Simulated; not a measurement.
**InAs: enthalpy under pressure, worked through**

Computed with DFT PBEsol, scalar-relativistic, plane waves, PAW. Settings: 420 eV cutoff, 12×12×6 k-mesh, Gaussian smearing of 0.10 eV, no spin polarisation.

Starting point, cell and atoms relaxed:

```
CELL_PARAMETERS angstrom
4.29456 0.00000 0.00000
-2.14728 3.71920 0.00000
0.00000 0.00000 7.05771
ATOMIC_POSITIONS crystal
In 0.66667 0.33333 0.50055
In 0.33333 0.66667 0.00055
As 0.66667 0.33333 0.87495
As 0.33333 0.66667 0.37495
```

Cell and atoms were relaxed at each target pressure within the start's symmetry (P6_3mc), at zero temperature; other phases can be more stable under pressure. H = E + PV with P the target; E is the free energy at the smearing used, whose derivative the pressure is, per atom and counted from zero pressure. The mesh named is that at zero pressure; some other pressures ran on another.

```
P (GPa) V (Å³/atom) E − E0 (meV) H − H0 (meV)
      0       28.182           0.0           0.0
      1       27.696           1.5         174.3
      4       26.478          20.0         681.1
     12       24.214         128.6        1942.2
     25       21.917         386.5        3806.3
     50       19.222        1000.8        6999.5
```

Problem. Thermodynamics gives dH/dP = V along a relaxed path. Integrate V over P by the trapezoid rule and compare with the computed enthalpies.

Solution. With 1 eV/Å³ = 160.22 GPa, each step adds the mean volume times ΔP / 160.22:
```tsv
P (GPa)	∫V dP (meV)	H − H0 (meV)	difference (meV)
1	174.4	174.3	0.0
4	681.6	681.1	0.5
12	1947.2	1942.2	5.0
25	3818.7	3806.3	12.4
50	7028.3	6999.5	28.7
```

V(P) curves upward, so the trapezoid rule runs high; integrating a smooth curve through the same points puts that excess at about 30.1 meV at 50 GPa, against the 28.7 meV found.

Problem. At 50 GPa, how much of the enthalpy change is stored energy and how much is the PV term?

Solution. E rises by 1001 meV/atom and PV is 50 × 19.222 / 160.22 = 5999 meV/atom, so PV makes 86 % of ΔH. So between rival structures at high pressure a small difference in volume can outweigh the difference in energy: 1 % of this volume is worth 60.0 meV/atom at this pressure.

Problem. What bulk modulus do the lowest pressures give?

Solution. From the pressures that the runs reached, -1.00 GPa (28.716 Å³) and 1.00 GPa (27.696 Å³), B = −ΔP/Δln V = 2.00 / 0.0361 = 55 GPa, a mean over that range.

This wurtzite form isn't the usual stable structure of the compound.

Cost: 10 of the runs behind this (inputs of 4 atoms) took 27 s to 2.5 min of wall time each (median 94 s), on one thread of AMD EPYC 7R43 (Zen 3). Of these: PBEsol cell relaxation, 1.7 min. Launch command: `dft run input.yaml --threads 1 --pin off --max-ram 2560MiB --backend cpu --events-out ev --progress --plain --runs-dir out`. The hosts were shared, and the program was a development build.
